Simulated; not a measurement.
Elastic constants of BN at 22 GPa (stress–strain coefficients): input and output

Method: DFT LDA, scalar-relativistic, plane waves, PAW.

Launched with:
```bash
dft run input.yaml --threads 1 --pin off --max-ram 3072MiB --backend cpu --events-out ev --progress --plain --runs-dir out
```

Input (bare energies are in eV):
```yaml
crystal:
  lattice:
    - [0.0, 1.7607078128, 1.7607078128]
    - [1.7607078128, 0.0, 1.7607078128]
    - [1.7607078128, 1.7607078128, 0.0]
  atoms:
    - { symbol: B, position: [0.0, 0.0, 0.0] }
    - { symbol: "N", position: [0.75, 0.75, 0.75] }
basis:
  ecutwfc: 420
kpoints:
  mp_grid: { grid: [12, 12, 12] }
hamiltonian:
  xc: lda
scf:
  occupations: { method: fixed }
output:
  forces: true
  stress: true
  eigenvalues: true
  polarization: {}
elastic:
  mode: relaxed_ion
  stencil: two_point
```

From the output:
```
--- Elastic constants: 2 strain directions × 2 members + reference (group order 24) ---
  dense FFT box of the reference and of every strained cell: 18×18×18
  strains applied: 11, 23; error gains: componentwise 1.00 (the most a stress slope's error grows in a printed constant), spectral 1.73 (1 for all six strains in a standard setting)
  C = ∂σ_k/∂η_j (tension-positive GPa; Voigt order 11 22 33 23 13 12):
       920.802    259.575    259.575      0.000      0.000     -0.000
       259.575    920.802    259.575      0.000      0.000     -0.000
       259.575    259.575    920.802      0.000      0.000     -0.000
        -0.000     -0.000     -0.000    529.851     -0.000     -0.000
        -0.000     -0.000      0.000      0.000    529.851      0.000
        -0.000      0.000     -0.000      0.000      0.000    529.851
  reference stress σ⁰ (GPa):    -21.989    -21.989    -21.989     -0.000      0.000      0.000
  C* (energy form; C + prestress term) asymmetry max|C*_kj − C*_jk| = 5.684e-14 GPa — a small one proves nothing (zero by symmetry where the batch's group is 432, −43m or m−3m); a large one is finite-difference/SCF noise where every solve ...
  moduli (Voigt/Reuss/Hill, GPa): K = 479.98/479.98/479.98   G = 450.16/426.94/438.55   E = 1008.50   ν = 0.150
  mechanically stable: yes (min eigenvalue of sym C = 529.85 GPa)
  e, the proper piezoelectric tensor (elastic.mode: relaxed_ion; C/m²; rows x y z; Voigt order 11 22 33 23 13 12):
      -0.00000    0.00000    0.00000    0.49317    0.00000    0.00000
       0.00000    0.00000   -0.00000   -0.00000    0.49317    0.00000
       0.00000   -0.00000   -0.00000    0.00000    0.00000    0.49317
  ±, each entry's uncertainty from the finite density of the strings (C/m²), an estimate: the size of the correction for it that the entry includes:
       0.00000    0.00000    0.00000    0.00417    0.00000    0.00000
       0.00000    0.00000    0.00000    0.00000    0.00417    0.00000
       0.00000    0.00000    0.00000    0.00000    0.00000    0.00417
  the group's symmetry takes up to 7.6e-9 C/m² out of the measured responses: error of the strings' finite density and of the mesh across them, as far as it breaks the symmetry (raise kpoints.mp_grid and any string_points); the largest step ...
  strain η (Voigt 11):  stress-route row diagonal C_11 = 920.80 GPa, energy-path curvature d²(F+E_count+ΔE)/dδ²/Ω₀ = 922.59 GPa
         δ    σ_11 (GPa) F (eV) n_scf n_hpsi n_pw
    -2.000e-3     -23.8357        -526.4286679       7   26204    222   relax 0 steps, max|allowed force component| 9.71e-17 eV/Å
     2.000e-3     -20.1525        -526.4346098       7   26192    222   relax 0 steps, max|allowed force component| 9.37e-17 eV/Å
  strain η (Voigt 23):  stress-route row diagonal C_44 = 529.85 GPa, energy-path curvature d²(F+E_count+ΔE)/dδ²/Ω₀ = 542.59 GPa
         δ    σ_23 (GPa) F (eV) n_scf n_hpsi n_pw
    -2.000e-3      -1.0597        -526.4316785       2   22482    222   relax 3 steps, max|allowed force component| 4.59e-8 eV/Å
     2.000e-3       1.0597        -526.4316785       2   22483    222   relax 3 steps, max|allowed force component| 5.24e-8 eV/Å
--- Formal polarisation (Berry phase): one branch of a lattice of values; only differences between neighbouring runs are physical ---
  axis mesh electronic ionic p = total spread (rad) least overlap resolved gap  δp at fixed H ≤   (phases in cycles; p mod 1; gap in eV; gap and δp judge the states as solved, not the mesh's step, its ...
  b1    12×12×12        0.00000000     3.75000000     3.75000000      0.096989         0.9458        9.0658           4.7e-7
  b2    12×12×12       -0.00000000     3.75000000     3.75000000      0.096989         0.9458        9.0658           4.7e-7
  b3    12×12×12       -0.00000000     3.75000000     3.75000000      0.096989         0.9458        9.0658           4.7e-7
  quantum along a1:   0.22809219 e/Å² =   365.443981 µC/cm²
  quantum along a2:   0.22809219 e/Å² =   365.443981 µC/cm²
  quantum along a3:   0.22809219 e/Å² =   365.443981 µC/cm²
  P = (  1.20964152,   1.20964152,   1.20964152) e/Å² = ( 1938.059378,  1938.059378,  1938.059378) µC/cm²  (mod the quanta)
```

It took 79 s on 1 thread of AMD EPYC 7571, on a shared host, peak memory 0.38 GiB.